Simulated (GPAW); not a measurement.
# SiC (Moissanite 3C) (F-43m) in GPAW: further runs, part 2 of 3

GPAW 26.7.0.

## (3) RPA correlation energy, PBE

run.py

```python
import numpy as np
from ase import Atoms
from ase.units import Bohr, Ha
from gpaw import GPAW, PW
from gpaw.hybrids.energy import non_self_consistent_energy
from gpaw.xc.rpa import RPACorrelation

atoms = Atoms(['Si', 'C'],
              cell=[[0.0, 2.179, 2.179],
                    [2.179, 0.0, 2.179],
                    [2.179, 2.179, 0.0]],
              scaled_positions=[[0.0, 0.0, 0.0],
                                [0.75, 0.75, 0.75]],
              pbc=True)

for x in [1.0]:
    ecuts = np.array([96.0, 120.0, 150])
    a = atoms.copy()
    a.set_cell(atoms.cell * x**(1 / 3), scale_atoms=True)
    calc = GPAW(mode=PW(550),
                xc='PBE',
                kpts={'size': (7, 7, 7), 'gamma': True},
                occupations={'name': 'fermi-dirac', 'width': 0.05},
                nbands=11,
                convergence={'density': 1e-06},
                maxiter=75,
                txt=f'gs-{x:.2f}.txt')
    a.calc = calc
    dft = a.get_potential_energy(force_consistent=True)
    calc.write(f'gs-{x:.2f}.gpw')
    exx = non_self_consistent_energy(calc, 'EXX').sum()
    calc.diagonalize_full_hamiltonian(nbands=int(a.get_volume() / Bohr**3 * (ecuts[-1] / Ha)**1.5 * 2**0.5 / 3 / np.pi**2 * 1.15) + 30)
    calc.write(f'full-{x:.2f}.gpw', mode='all')
    ec = RPACorrelation(f'full-{x:.2f}.gpw', ecut=ecuts, nfrequencies=6, skip_gamma=False, txt=f'rpa-{x:.2f}.txt').calculate()
    slope, ec_inf = np.polyfit(ecuts**-1.5, ec, 1)
    print(f'V = {a.get_volume():.4f} A^3: DFT {dft:.5f}, EXX {exx:.5f}, correlation', *ec.round(5), f'extrapolated {ec_inf:.5f}, total {exx + ec_inf:.5f} eV', flush=True)
```

Potentials or basis: GPAW PAW data sets (gpaw-data 1.2.1), pw.

On the command line:

```bash
$ OMP_NUM_THREADS=1 python run.py
```

The program printed:

```text
Using integrator: PointIntegrator
FrequencyDescriptor(from 0.000+0.082j to 0.000+800.000j eV, 6 points)
Nonperiodic BCs:  [False False False]
Using integrator: PointIntegrator
FrequencyDescriptor(from 0.000+0.082j to 0.000+800.000j eV, 6 points)
Nonperiodic BCs:  [False False False]
Integrating chi0 body.

Symmetries of q_c:
    Direct symmetries (Uq -> q): 24
    Indirect symmetries (TUq -> q): 24
In total 48 allowed symmetries.

  ( 1  0  0)  ( 1  0  0)  ( 1  0 -1)  ( 1  0 -1)  ( 1 -1  0)  ( 1 -1  0)
  ( 0  1  0)  ( 0  0  1)  ( 0  1 -1)  ( 0  0 -1)  ( 0 -1  1)  ( 0 -1  0)
  ( 0  0  1)  ( 0  1  0)  ( 0  0 -1)  ( 0  1 -1)  ( 0 -1  0)  ( 0 -1  1)
[... 25 lines left out ...]
  ( 1 -1  0)  ( 1 -1  0)  ( 1  0 -1)  ( 1  0 -1)  ( 1  0  0)  ( 1  0  0)
  ( 1  0 -1)  ( 1  0  0)  ( 1 -1  0)  ( 1  0  0)  ( 1 -1  0)  ( 1  0 -1)
  ( 1  0  0)  ( 1  0 -1)  ( 1  0  0)  ( 1 -1  0)  ( 1  0 -1)  ( 1 -1  0)

20 groups of equivalent kpoints. 94.16909620991254% reduction.

Integral kind: hermitian response function
Integrating chi0 head and wings.

Symmetries of q_c:
    Direct symmetries (Uq -> q): 24
    Indirect symmetries (TUq -> q): 24
In total 48 allowed symmetries.

  ( 1  0  0)  ( 1  0  0)  ( 1  0 -1)  ( 1  0 -1)  ( 1 -1  0)  ( 1 -1  0)
  ( 0  1  0)  ( 0  0  1)  ( 0  1 -1)  ( 0  0 -1)  ( 0 -1  1)  ( 0 -1  0)
  ( 0  0  1)  ( 0  1  0)  ( 0  0 -1)  ( 0  1 -1)  ( 0 -1  0)  ( 0 -1  1)

  ( 0  1  0)  ( 0  1  0)  ( 0  1 -1)  ( 0  1 -1)  ( 0  0  1)  ( 0  0  1)
  ( 1  0  0)  ( 0  0  1)  ( 1  0 -1)  ( 0  0 -1)  ( 1  0  0)  ( 0  1  0)
  ( 0  0  1)  ( 1  0  0)  ( 0  0 -1)  ( 1  0 -1)  ( 0  1  0)  ( 1  0  0)
[... 21 lines left out ...]
  ( 1 -1  0)  ( 1 -1  0)  ( 1  0 -1)  ( 1  0 -1)  ( 1  0  0)  ( 1  0  0)
  ( 1  0 -1)  ( 1  0  0)  ( 1 -1  0)  ( 1  0  0)  ( 1 -1  0)  ( 1  0 -1)
  ( 1  0  0)  ( 1  0 -1)  ( 1  0  0)  ( 1 -1  0)  ( 1  0 -1)  ( 1 -1  0)

20 groups of equivalent kpoints. 94.16909620991254% reduction.

Integral kind: hermitian response function wings
Integrating chi0 body.

Symmetries of q_c:
    Direct symmetries (Uq -> q): 24
    Indirect symmetries (TUq -> q): 24
In total 48 allowed symmetries.

  ( 1  0  0)  ( 1  0  0)  ( 1  0 -1)  ( 1  0 -1)  ( 1 -1  0)  ( 1 -1  0)
  ( 0  1  0)  ( 0  0  1)  ( 0  1 -1)  ( 0  0 -1)  ( 0 -1  1)  ( 0 -1  0)
  ( 0  0  1)  ( 0  1  0)  ( 0  0 -1)  ( 0  1 -1)  ( 0 -1  0)  ( 0 -1  1)
[... 25 lines left out ...]
  ( 1 -1  0)  ( 1 -1  0)  ( 1  0 -1)  ( 1  0 -1)  ( 1  0  0)  ( 1  0  0)
  ( 1  0 -1)  ( 1  0  0)  ( 1 -1  0)  ( 1  0  0)  ( 1 -1  0)  ( 1  0 -1)
  ( 1  0  0)  ( 1  0 -1)  ( 1  0  0)  ( 1 -1  0)  ( 1  0 -1)  ( 1 -1  0)

20 groups of equivalent kpoints. 94.16909620991254% reduction.

Integral kind: hermitian response function
Integrating chi0 head and wings.

Symmetries of q_c:
    Direct symmetries (Uq -> q): 24
    Indirect symmetries (TUq -> q): 24
In total 48 allowed symmetries.

  ( 1  0  0)  ( 1  0  0)  ( 1  0 -1)  ( 1  0 -1)  ( 1 -1  0)  ( 1 -1  0)
  ( 0  1  0)  ( 0  0  1)  ( 0  1 -1)  ( 0  0 -1)  ( 0 -1  1)  ( 0 -1  0)
  ( 0  0  1)  ( 0  1  0)  ( 0  0 -1)  ( 0  1 -1)  ( 0 -1  0)  ( 0 -1  1)

  ( 0  1  0)  ( 0  1  0)  ( 0  1 -1)  ( 0  1 -1)  ( 0  0  1)  ( 0  0  1)
  ( 1  0  0)  ( 0  0  1)  ( 1  0 -1)  ( 0  0 -1)  ( 1  0  0)  ( 0  1  0)
  ( 0  0  1)  ( 1  0  0)  ( 0  0 -1)  ( 1  0 -1)  ( 0  1  0)  ( 1  0  0)
[... 21 lines left out ...]
  ( 1 -1  0)  ( 1 -1  0)  ( 1  0 -1)  ( 1  0 -1)  ( 1  0  0)  ( 1  0  0)
  ( 1  0 -1)  ( 1  0  0)  ( 1 -1  0)  ( 1  0  0)  ( 1 -1  0)  ( 1  0 -1)
  ( 1  0  0)  ( 1  0 -1)  ( 1  0  0)  ( 1 -1  0)  ( 1  0 -1)  ( 1 -1  0)

20 groups of equivalent kpoints. 94.16909620991254% reduction.

Integral kind: hermitian response function wings
Integrating chi0 body.

Symmetries of q_c:
    Direct symmetries (Uq -> q): 24
    Indirect symmetries (TUq -> q): 24
In total 48 allowed symmetries.

  ( 1  0  0)  ( 1  0  0)  ( 1  0 -1)  ( 1  0 -1)  ( 1 -1  0)  ( 1 -1  0)
  ( 0  1  0)  ( 0  0  1)  ( 0  1 -1)  ( 0  0 -1)  ( 0 -1  1)  ( 0 -1  0)
  ( 0  0  1)  ( 0  1  0)  ( 0  0 -1)  ( 0  1 -1)  ( 0 -1  0)  ( 0 -1  1)
[... 25 lines left out ...]
  ( 1 -1  0)  ( 1 -1  0)  ( 1  0 -1)  ( 1  0 -1)  ( 1  0  0)  ( 1  0  0)
  ( 1  0 -1)  ( 1  0  0)  ( 1 -1  0)  ( 1  0  0)  ( 1 -1  0)  ( 1  0 -1)
  ( 1  0  0)  ( 1  0 -1)  ( 1  0  0)  ( 1 -1  0)  ( 1  0 -1)  ( 1 -1  0)

20 groups of equivalent kpoints. 94.16909620991254% reduction.

Integral kind: hermitian response function
Integrating chi0 head and wings.

Symmetries of q_c:
    Direct symmetries (Uq -> q): 24
    Indirect symmetries (TUq -> q): 24
In total 48 allowed symmetries.

  ( 1  0  0)  ( 1  0  0)  ( 1  0 -1)  ( 1  0 -1)  ( 1 -1  0)  ( 1 -1  0)
  ( 0  1  0)  ( 0  0  1)  ( 0  1 -1)  ( 0  0 -1)  ( 0 -1  1)  ( 0 -1  0)
  ( 0  0  1)  ( 0  1  0)  ( 0  0 -1)  ( 0  1 -1)  ( 0 -1  0)  ( 0 -1  1)

  ( 0  1  0)  ( 0  1  0)  ( 0  1 -1)  ( 0  1 -1)  ( 0  0  1)  ( 0  0  1)
  ( 1  0  0)  ( 0  0  1)  ( 1  0 -1)  ( 0  0 -1)  ( 1  0  0)  ( 0  1  0)
  ( 0  0  1)  ( 1  0  0)  ( 0  0 -1)  ( 1  0 -1)  ( 0  1  0)  ( 1  0  0)
[... 21 lines left out ...]
  ( 1 -1  0)  ( 1 -1  0)  ( 1  0 -1)  ( 1  0 -1)  ( 1  0  0)  ( 1  0  0)
  ( 1  0 -1)  ( 1  0  0)  ( 1 -1  0)  ( 1  0  0)  ( 1 -1  0)  ( 1  0 -1)
  ( 1  0  0)  ( 1  0 -1)  ( 1  0  0)  ( 1 -1  0)  ( 1  0 -1)  ( 1 -1  0)

20 groups of equivalent kpoints. 94.16909620991254% reduction.

Integral kind: hermitian response function wings
Integrating chi0 body.

Symmetries of q_c:
    Direct symmetries (Uq -> q): 4
    Indirect symmetries (TUq -> q): 4
In total 8 allowed symmetries.

  ( 1  0  0)  ( 1  0 -1)  ( 0  1  0)  ( 0  1 -1)  ( 0  1 -1)  ( 0  1  0)
  ( 0  1  0)  ( 0  1 -1)  ( 1  0  0)  ( 1  0 -1)  ( 0  1  0)  ( 0  1 -1)
  ( 0  0  1)  ( 0  0 -1)  ( 0  0  1)  ( 0  0 -1)  (-1  1  0)  (-1  1  0)
[... 601 lines left out ...]
Integral kind: hermitian response function
Integrating chi0 body.

Symmetries of q_c:
    Direct symmetries (Uq -> q): 2
    Indirect symmetries (TUq -> q): 2
In total 4 allowed symmetries.

  ( 1  0  0)  ( 0  1  0)  (-1  0  1)  ( 0 -1  1)
  ( 0  1  0)  ( 1  0  0)  ( 0 -1  1)  (-1  0  1)
  ( 0  0  1)  ( 0  0  1)  ( 0  0  1)  ( 0  0  1)

112 groups of equivalent kpoints. 67.34693877551021% reduction.

Integral kind: hermitian response function
Integrating chi0 body.

Symmetries of q_c:
    Direct symmetries (Uq -> q): 2
    Indirect symmetries (TUq -> q): 2
In total 4 allowed symmetries.

  ( 1  0  0)  ( 0  1  0)  (-1  0  1)  ( 0 -1  1)
  ( 0  1  0)  ( 1  0  0)  ( 0 -1  1)  (-1  0  1)
  ( 0  0  1)  ( 0  0  1)  ( 0  0  1)  ( 0  0  1)

112 groups of equivalent kpoints. 67.34693877551021% reduction.

Integral kind: hermitian response function
Integrating chi0 body.

Symmetries of q_c:
    Direct symmetries (Uq -> q): 2
    Indirect symmetries (TUq -> q): 2
In total 4 allowed symmetries.

  ( 1  0  0)  ( 0  1  0)  (-1  0  1)  ( 0 -1  1)
  ( 0  1  0)  ( 1  0  0)  ( 0 -1  1)  (-1  0  1)
  ( 0  0  1)  ( 0  0  1)  ( 0  0  1)  ( 0  0  1)

112 groups of equivalent kpoints. 67.34693877551021% reduction.

Integral kind: hermitian response function
Integrating chi0 body.

Symmetries of q_c:
    Direct symmetries (Uq -> q): 4
    Indirect symmetries (TUq -> q): 4
In total 8 allowed symmetries.
[... 167 lines left out ...]
  ( 1  0  0)  ( 1  0  0)  ( 0  1  0)  ( 0  1  0)  ( 0  0  1)  ( 0  0  1)
  ( 0  1  0)  ( 0  0  1)  ( 1  0  0)  ( 0  0  1)  ( 1  0  0)  ( 0  1  0)
  ( 0  0  1)  ( 0  1  0)  ( 0  0  1)  ( 1  0  0)  ( 0  1  0)  ( 1  0  0)

84 groups of equivalent kpoints. 75.51020408163265% reduction.

Integral kind: hermitian response function
```

Run time: 2.7 min. Hardware: 1 thread of Intel Xeon 6975P-C (Granite Rapids), shared host; peak memory 0.27 GiB.

These settings aren't checked as converged: the numbers below hold their error.

What came out:

```
Free energy                              : -14.9675 eV
Band gap on the k mesh, mean-field level : 1.59 eV, indirect (least direct gap 4.67 eV)
RPA total energy per cell                : -10.230 eV
```

Caveat: the long-wavelength limit can be off by a per cent or two; the response cutoff is short for absolute correlation energies; an odd mesh through Γ misses points on the zone boundary, where band edges often lie.

## (4) RPA correlation energy, PBE

Edit run.py of step 3 so:

```diff
@@ -5,3 +5,3 @@
 from gpaw.hybrids.energy import non_self_consistent_energy
-from gpaw.xc.rpa import RPACorrelation
+from gpaw.xc.fxc import FXCCorrelation
 
@@ -16,3 +16,3 @@
 for x in [1.0]:
-    ecuts = np.array([96.0, 120.0, 150])
+    ecuts = np.array([51.2, 64.0, 80])
     a = atoms.copy()
@@ -21,3 +21,3 @@
                 xc='PBE',
-                kpts={'size': (7, 7, 7), 'gamma': True},
+                kpts={'size': (5, 5, 5), 'gamma': True},
                 occupations={'name': 'fermi-dirac', 'width': 0.05},
@@ -33,3 +33,4 @@
     calc.write(f'full-{x:.2f}.gpw', mode='all')
-    ec = RPACorrelation(f'full-{x:.2f}.gpw', ecut=ecuts, nfrequencies=6, skip_gamma=False, txt=f'rpa-{x:.2f}.txt').calculate()
+    ec = FXCCorrelation(f'full-{x:.2f}.gpw', xc='rALDA', tag=f'{x:.2f}', nlambda=8, avg_scheme='wavevector',
+                        ecut=ecuts, nfrequencies=16, skip_gamma=False, txt=f'rpa-{x:.2f}.txt').calculate()
     slope, ec_inf = np.polyfit(ecuts**-1.5, ec, 1)
```

Potentials or basis: GPAW PAW data sets (gpaw-data 1.2.1), pw.

On the command line:

```bash
$ OMP_NUM_THREADS=1 python run.py
```

The program printed:

```text
Using integrator: PointIntegrator
FrequencyDescriptor(from 0.000+0.001j to 0.000+800.000j eV, 16 points)
Nonperiodic BCs:  [False False False]
Using integrator: PointIntegrator
FrequencyDescriptor(from 0.000+0.001j to 0.000+800.000j eV, 16 points)
Nonperiodic BCs:  [False False False]
Integrating chi0 body.

Symmetries of q_c:
    Direct symmetries (Uq -> q): 24
    Indirect symmetries (TUq -> q): 24
In total 48 allowed symmetries.
[... 33 lines left out ...]
10 groups of equivalent kpoints. 92.0% reduction.

Integral kind: hermitian response function
Integrating chi0 head and wings.

Symmetries of q_c:
    Direct symmetries (Uq -> q): 24
    Indirect symmetries (TUq -> q): 24
In total 48 allowed symmetries.
[... 29 lines left out ...]
  ( 1 -1  0)  ( 1 -1  0)  ( 1  0 -1)  ( 1  0 -1)  ( 1  0  0)  ( 1  0  0)
  ( 1  0 -1)  ( 1  0  0)  ( 1 -1  0)  ( 1  0  0)  ( 1 -1  0)  ( 1  0 -1)
  ( 1  0  0)  ( 1  0 -1)  ( 1  0  0)  ( 1 -1  0)  ( 1  0 -1)  ( 1 -1  0)

10 groups of equivalent kpoints. 92.0% reduction.

Integral kind: hermitian response function wings
Integrating chi0 body.

Symmetries of q_c:
    Direct symmetries (Uq -> q): 24
    Indirect symmetries (TUq -> q): 24
In total 48 allowed symmetries.
[... 33 lines left out ...]
10 groups of equivalent kpoints. 92.0% reduction.

Integral kind: hermitian response function
Integrating chi0 head and wings.

Symmetries of q_c:
    Direct symmetries (Uq -> q): 24
    Indirect symmetries (TUq -> q): 24
In total 48 allowed symmetries.
[... 29 lines left out ...]
  ( 1 -1  0)  ( 1 -1  0)  ( 1  0 -1)  ( 1  0 -1)  ( 1  0  0)  ( 1  0  0)
  ( 1  0 -1)  ( 1  0  0)  ( 1 -1  0)  ( 1  0  0)  ( 1 -1  0)  ( 1  0 -1)
  ( 1  0  0)  ( 1  0 -1)  ( 1  0  0)  ( 1 -1  0)  ( 1  0 -1)  ( 1 -1  0)

10 groups of equivalent kpoints. 92.0% reduction.

Integral kind: hermitian response function wings
Integrating chi0 body.

Symmetries of q_c:
    Direct symmetries (Uq -> q): 24
    Indirect symmetries (TUq -> q): 24
In total 48 allowed symmetries.
[... 33 lines left out ...]
10 groups of equivalent kpoints. 92.0% reduction.

Integral kind: hermitian response function
Integrating chi0 head and wings.

Symmetries of q_c:
    Direct symmetries (Uq -> q): 24
    Indirect symmetries (TUq -> q): 24
In total 48 allowed symmetries.
[... 29 lines left out ...]
  ( 1 -1  0)  ( 1 -1  0)  ( 1  0 -1)  ( 1  0 -1)  ( 1  0  0)  ( 1  0  0)
  ( 1  0 -1)  ( 1  0  0)  ( 1 -1  0)  ( 1  0  0)  ( 1 -1  0)  ( 1  0 -1)
  ( 1  0  0)  ( 1  0 -1)  ( 1  0  0)  ( 1 -1  0)  ( 1  0 -1)  ( 1 -1  0)

10 groups of equivalent kpoints. 92.0% reduction.

Integral kind: hermitian response function wings
Integrating chi0 body.

Symmetries of q_c:
    Direct symmetries (Uq -> q): 4
    Indirect symmetries (TUq -> q): 4
In total 8 allowed symmetries.
[... 92 lines left out ...]
Symmetries of q_c:
    Direct symmetries (Uq -> q): 1
    Indirect symmetries (TUq -> q): 1
In total 2 allowed symmetries.

  ( 1  0  0)  ( 0  1 -1)
  ( 0  1  0)  ( 0  1  0)
  ( 0  0  1)  (-1  1  0)

75 groups of equivalent kpoints. 40.0% reduction.

Integral kind: hermitian response function
Integrating chi0 body.

Symmetries of q_c:
    Direct symmetries (Uq -> q): 1
    Indirect symmetries (TUq -> q): 1
In total 2 allowed symmetries.

  ( 1  0  0)  ( 0  1 -1)
  ( 0  1  0)  ( 0  1  0)
  ( 0  0  1)  (-1  1  0)

75 groups of equivalent kpoints. 40.0% reduction.

Integral kind: hermitian response function
Integrating chi0 body.

Symmetries of q_c:
    Direct symmetries (Uq -> q): 1
    Indirect symmetries (TUq -> q): 1
In total 2 allowed symmetries.

  ( 1  0  0)  ( 0  1 -1)
  ( 0  1  0)  ( 0  1  0)
  ( 0  0  1)  (-1  1  0)

75 groups of equivalent kpoints. 40.0% reduction.

Integral kind: hermitian response function
Integrating chi0 body.
[... 85 lines left out ...]
Symmetries of q_c:
    Direct symmetries (Uq -> q): 2
    Indirect symmetries (TUq -> q): 2
In total 4 allowed symmetries.

  ( 1  0  0)  ( 0  1  0)  (-1  0  1)  ( 0 -1  1)
  ( 0  1  0)  ( 1  0  0)  ( 0 -1  1)  (-1  0  1)
  ( 0  0  1)  ( 0  0  1)  ( 0  0  1)  ( 0  0  1)

45 groups of equivalent kpoints. 64.0% reduction.

Integral kind: hermitian response function
Integrating chi0 body.

Symmetries of q_c:
    Direct symmetries (Uq -> q): 2
    Indirect symmetries (TUq -> q): 2
In total 4 allowed symmetries.

  ( 1  0  0)  ( 0  1  0)  (-1  0  1)  ( 0 -1  1)
  ( 0  1  0)  ( 1  0  0)  ( 0 -1  1)  (-1  0  1)
  ( 0  0  1)  ( 0  0  1)  ( 0  0  1)  ( 0  0  1)

45 groups of equivalent kpoints. 64.0% reduction.

Integral kind: hermitian response function
Integrating chi0 body.

Symmetries of q_c:
    Direct symmetries (Uq -> q): 2
    Indirect symmetries (TUq -> q): 2
In total 4 allowed symmetries.

  ( 1  0  0)  ( 0  1  0)  (-1  0  1)  ( 0 -1  1)
  ( 0  1  0)  ( 1  0  0)  ( 0 -1  1)  (-1  0  1)
  ( 0  0  1)  ( 0  0  1)  ( 0  0  1)  ( 0  0  1)

45 groups of equivalent kpoints. 64.0% reduction.

Integral kind: hermitian response function
Integrating chi0 body.
[... 134 lines left out ...]
35 groups of equivalent kpoints. 72.0% reduction.

Integral kind: hermitian response function
```

stdout:

```text
IBZ(<points: 10, symmetries: 24>)
Occupied bands: 4
DFT energy: -14.9356091310228 eV
minus DFT-XC energy: 17.5557177373602 eV
Core-core contribution:           -615.006
Valence-core contribution:         -11.195
Valence-valence contribution:      -73.689
V = 20.6920 A^3: DFT -14.93561, EXX 2.77927, correlation -5.71141 -6.74759 -7.63068 extrapolated -9.60305, total -6.82378 eV
```

Run time: 29 s. Hardware: 1 thread of Intel Xeon 6975P-C (Granite Rapids), shared host; peak memory 0.24 GiB.

The run converged, but some of its settings lie outside the range that counts as converged, so its numbers aren't taken as properties of the crystal.

Results:

- Free energy: -14.9356 eV
- Band gap on the k mesh, mean-field level: 1.80 eV, indirect (least direct gap 4.79 eV)
- RPA total energy per cell: -6.824 eV

Caveat: the k mesh is coarse (spacing up to 0.50 Å⁻¹), so the values aren't converged; the long-wavelength limit can be off by a per cent or two; the response cutoff is short for absolute correlation energies; an odd mesh through Γ misses points on the zone boundary, where band edges often lie.

(Continued in part 3 of 3.)
